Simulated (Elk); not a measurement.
# CaS at several volumes, all electrons

```
Ca S
1.0
     0.00000    2.85237    2.85237
     2.85237    0.00000    2.85237
     2.85237    2.85237    0.00000
Ca S
1 1
Direct
  0.00000 0.00000 0.00000
  0.50000 0.50000 0.50000
```

Atom numbers follow the list: Ca1, S2.

Conventional cell: a = 5.705 Å, b = 5.705 Å, c = 5.705 Å, α = 90.00°, β = 90.00°, γ = 90.00°. Ca (atom 1) is surrounded by 6 S at 2.85 Å. S (atom 2) has 6 Ca at 2.85 Å as nearest neighbours.

The cell is the one relaxed in the Materials Project (mp-1672), not relaxed further here; entries there can be hypothetical.

Computed with Elk 11.2.3 with local patches, DFT, PBE, all-electron APW+lo, Dirac cores, scalar-relativistic bands.

Sampling and basis: a Γ-centred 8×8×8 k mesh, Fermi–Dirac smearing of 0.0136 eV, R·Kmax = 8 on the mean sphere radius, lmax = 10, no spin polarisation; local orbitals for empty d or f shells were added to the species files; no run of a second program bears this one out, and levels, gaps and moments can depend on Elk's basis and start.

Sphere radii are held at Ca 2.40, S 2.20 bohr in all runs.

| run | gap on the k mesh (eV) | sphere charge Ca1 (e) | sphere charge S2 (e) |
| --- | --- | --- | --- |
| V/V(cell) = 0.94 | ? | 18.209 | 14.623 |
| V/V(cell) = 0.96 | ? | 18.194 | 14.612 |
| V/V(cell) = 0.98 | 2.33 | 18.179 | 14.600 |
| V/V(cell) = 0.99 | 2.35 | 18.173 | 14.595 |
| V/V(cell) = 1 | 2.37 | 18.166 | 14.589 |
| V/V(cell) = 1.01 | 2.40 | 18.160 | 14.584 |
| V/V(cell) = 1.02 | 2.42 | 18.154 | 14.579 |
| V/V(cell) = 1.04 | 2.46 | 18.142 | 14.569 |
| V/V(cell) = 1.06 | 2.49 | 18.131 | 14.560 |

Task: Fill in "gap on the k mesh (eV)" for the row "V/V(cell) = 0.94".

Result: 2.22.

Task: Give the missing entry: row "V/V(cell) = 0.96", column "gap on the k mesh (eV)".

Result: 2.28.

Timing: 9 timed runs behind this (inputs of 2 atoms) needed 15 to 32 s of wall time each (median 16 s), on one thread of Intel Xeon 6975P-C (Granite Rapids). Launch command: `OMP_NUM_THREADS=1 elk`. The hosts were shared, so the times are rough.
